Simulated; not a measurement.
# Ni3Sn: tests of the settings

An exercise on one series of results from a longer session: the logs are not shown, and one member is left open.

Program: an electronic-structure code. Level of theory: DFT PBE, scalar-relativistic, plane waves, PAW. These are calculated values, not measurements.

### The system as given

Symmetry: Fm-3m, No. 225, cubic system. Conventional cell: a = 5.980 Å, b = 5.980 Å, c = 5.980 Å, α = 90.00°, β = 90.00°, γ = 90.00°. Around Ni (site symmetry m-3m) lie 8 Ni at 2.59 Å. Around Ni (site symmetry -43m) lie 4 Ni at 2.59 Å and 4 Sn at 2.59 Å. Sn (site symmetry m-3m) is surrounded by 8 Ni at 2.59 Å.

Coordinates:

```
CELL_PARAMETERS angstrom
0.00000 2.99000 2.99000
2.99000 0.00000 2.99000
2.99000 2.99000 0.00000
ATOMIC_POSITIONS crystal
Ni 0.50000 0.50000 0.50000
Ni 0.25000 0.25000 0.25000
Ni 0.75000 0.75000 0.75000
Sn 0.00000 0.00000 0.00000
```

Source of the structure: the Crystallography Open Database. It is taken as it stands there.

### The base input

input.yaml

```yaml
crystal:
  lattice:
    - [0.0, 2.99, 2.99]
    - [2.99, 0.0, 2.99]
    - [2.99, 2.99, 0.0]
  atoms:
    - { symbol: Ni, position: [0.5, 0.5, 0.5] }
    - { symbol: Ni, position: [0.25, 0.25, 0.25] }
    - { symbol: Ni, position: [0.75, 0.75, 0.75] }
    - { symbol: Sn, position: [0.0, 0.0, 0.0] }
basis:
  ecutwfc: 420
kpoints:
  mp_grid: { grid: [12, 12, 12] }
hamiltonian:
  xc: pbe
scf:
  occupations: { method: gaussian, width: 0.1 }
output:
  forces: true
  stress: true
  eigenvalues: true
  populations: true
  write_density: true
  write_potential: true
  elf: true
  volumetric_format: npy
```

Its results, from an earlier run: -5885.9633 eV/atom at zero smearing, pressure -3.26 GPa, largest force 0.000 eV/Å, no gap on the mesh, in 7 SCF cycles and 8.7 s.

The first run:

input.yaml

```yaml
crystal:
  lattice:
    - [0.0, 2.99, 2.99]
    - [2.99, 0.0, 2.99]
    - [2.99, 2.99, 0.0]
  atoms:
    - { symbol: Ni, position: [0.5, 0.5, 0.5] }
    - { symbol: Ni, position: [0.25, 0.25, 0.25] }
    - { symbol: Ni, position: [0.75, 0.75, 0.75] }
    - { symbol: Sn, position: [0.0, 0.0, 0.0] }
basis:
  ecutwfc: 420
kpoints:
  mp_grid: { grid: [1, 1, 1] }
hamiltonian:
  xc: pbe
scf:
  occupations: { method: gaussian, width: 0.1 }
output:
  forces: true
  stress: true
  eigenvalues: true
```

On the command line:

```bash
> dft run input.yaml --threads 1 --pin off --max-ram 2560MiB --backend cpu --events-out ev --progress --plain --runs-dir out
```

Steps of the session up to this table: K-point mesh set to 1×1×1; K-point mesh: 2×2×2; K-point mesh: 4×4×4; K-point mesh: 6×6×6; K-point mesh set to 8×8×8; K-point mesh: 10×10×10; K-point mesh set to 14×14×14; K-point mesh: 16×16×16; K-point mesh set to 18×18×18.

One table of the session follows, with a row left open; its other results are not shown here.

| mesh | ΔE (meV/atom) | pressure (GPa) |
| --- | --- | --- |
| 1×1×1 | 2902 | 50.69 |
| 2×2×2 | -7.14 | -5.26 |
| 4×4×4 | ? | ? |
| 6×6×6 | 4.66 | -3.14 |
| 8×8×8 | 2.63 | -3.20 |
| 10×10×10 | -0.47 | -3.28 |
| 12×12×12 | -0.51 | -3.26 |
| 14×14×14 | 0.23 | -3.24 |
| 16×16×16 | 0.23 | -3.25 |
| 18×18×18 | 0.00 | -3.26 |

Q: Estimate the row for 4×4×4 from the others.

As computed: ΔE (meV/atom): -3.90; pressure (GPa): -3.28. In the column «ΔE (meV/atom)» it lies between 2×2×2 (-7.14) and 12×12×12 (-0.51).

Limits of these values: The error changes sign along the series, since a k mesh isn't variational, and a metal needs dense meshes to resolve its Fermi surface. The final runs have no spin polarisation, so no magnetic state was tried and one may lie lower.

Timing: 10 of the runs behind this (PBE single point; inputs of 4 atoms) took 0.63 to 17 s of wall time each (median 3.4 s), on one thread of Intel Xeon Platinum 8375C (Ice Lake). The hosts were shared, so the times are rough. The program was a development build.
